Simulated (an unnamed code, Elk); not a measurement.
## Where the states of SrTe lie

```yaml
crystal:
  lattice:
    - [0.00000, 3.35584, 3.35584]
    - [3.35584, 0.00000, 3.35584]
    - [3.35584, 3.35584, 0.00000]
  atoms:
    - { symbol: Sr, position: [0.00000, 0.00000, 0.00000] }
    - { symbol: Te, position: [0.50000, 0.50000, 0.50000] }
```

The conventional cell has a = 6.712 Å, b = 6.712 Å, c = 6.712 Å, α = 90.00°, β = 90.00°, γ = 90.00°. Around Sr (atom 1) lie 6 Te at 3.36 Å. Around Te (atom 2) lie 6 Sr at 3.36 Å.

Structure from Materials Project entry mp-1958 (possibly hypothetical), not relaxed further.

No spin–orbit coupling, which matters for the heavy atoms here.

All numbers below come from Elk 11.2.3 with local patches, DFT, TB-mBJ exchange potential with LDA correlation, all-electron APW+lo, Dirac cores, scalar-relativistic bands.

Numerical set-up: a Γ-centred 6×6×6 k mesh, Fermi–Dirac smearing of 0.0272 eV, R·Kmax = 8 on the mean sphere radius, lmax = 10, no spin polarisation; local orbitals for empty d or f shells were added to the species files; the unnamed code's LAPW agrees with Elk's plain run of this crystal within 0.15 eV in the gap (where the two part, Elk's levels and gaps are left out).

States per eV and cell, averaged over 0.6 eV, from -10.2 to 7.0 eV, with energies (bin centres) from the valence-band top; empty bins are left out. The partial columns, the largest 4 alone, are parts inside the muffin-tin spheres by angular momentum, or the part between the spheres (interstitial), summed over atoms of an element.

| E (eV) | total | interstitial | Sr d | Te p | Te s |
| --- | --- | --- | --- | --- | --- |
| -10.0 | 0.02 | 0.01 | 0.00 | 0.00 | 0.01 |
| -9.4 | 2.44 | 0.62 | 0.01 | 0.00 | 1.77 |
| -8.8 | 1.00 | 0.25 | 0.00 | 0.00 | 0.73 |
| -2.5 | 0.22 | 0.13 | 0.00 | 0.08 | 0.00 |
| -1.9 | 2.47 | 1.37 | 0.04 | 0.96 | 0.01 |
| -1.3 | 2.67 | 1.34 | 0.08 | 1.19 | 0.01 |
| -0.8 | 4.49 | 2.10 | 0.16 | 2.15 | 0.00 |
| -0.2 | 0.52 | 0.23 | 0.01 | 0.27 | 0.00 |
| 2.7 | 0.15 | 0.10 | 0.04 | 0.00 | 0.00 |
| 3.3 | 0.74 | 0.49 | 0.18 | 0.02 | 0.00 |
| 3.9 | 1.82 | 1.17 | 0.46 | 0.06 | 0.02 |
| 4.5 | 1.97 | 1.17 | 0.58 | 0.04 | 0.04 |
| 5.0 | 3.80 | 2.08 | 1.21 | 0.08 | 0.07 |
| 5.6 | 4.58 | 2.21 | 1.84 | 0.19 | 0.07 |
| 6.2 | 4.19 | 1.85 | 1.91 | 0.13 | 0.08 |
| 6.8 | 2.17 | 1.07 | 0.75 | 0.11 | 0.04 |

(1) Which of the resolved shells contributes most in the top eV of the valence band?

Results:

(1) Te p, with 48 % of all states there; Sr d follows with 4 %.

Wall-clock times with 2 atoms in the input: unnamed code, 15 s, on one thread of Arm Neoverse N1 or Arm Neoverse V2 (where recorded). Some hosts were shared, so the times are rough. The unnamed code was a development build.
